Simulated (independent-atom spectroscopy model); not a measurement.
**Photoelectron survey of KTiS₂**

Material: KTiS₂, density 2.961 g/cm³ (from a DFT-relaxed cell). Peak areas are calculated for a homogeneous solid (computed cross sections, dipole angular factors, TPP-2M paths, tabulated binding energies of the elements, no chemical shifts). The TPP-2M gap parameter is set to 0, which shortens the paths if the solid is an insulator. Listed are full shells bound by more than 14 eV, with kinetic energy above 150 eV and area above 1 % of the strongest (a doublet is listed only if both partners pass the cuts on binding and kinetic energy, and then whole if its stronger partner passes 1 %); Auger lines and the 2s levels of N, O and F are left out, and shallow levels are bands in real solids.

Conditions: photon energy 1253.6 eV, 54.7° between source and analyser.

| binding energy (eV) | assignment | relative intensity |
| --- | --- | --- |
| 18.3 | K 3p | 9.9 |
| 32.6 | Ti 3p | 21.3 |
| 34.8 | K 3s | 6.8 |
| 58.7 | Ti 3s | 10.9 |
| 162.5 | S 2p3/2 | 57.1 |
| 163.6 | S 2p1/2 | 29.1 |
| 230.9 | S 2s | 60.7 |
| 294.6 | K 2p3/2 | 60.1 |
| 297.3 | K 2p1/2 | 30.7 |
| 378.6 | K 2s | 42.2 |
| 453.8 | Ti 2p3/2 | 100.0 |
| 460.2 | Ti 2p1/2 | 51.2 |
| 560.9 | Ti 2s | 48.8 |

Question: How do the shares of the listed intensity compare with the atomic fractions?

Answer: Ti: 43.9 % of the intensity, 25.0 % of the atoms; K: 28.3 % of the intensity, 25.0 % of the atoms; S: 27.8 % of the intensity, 50.0 % of the atoms. Subshell cross sections and mean free paths differ from peak to peak.
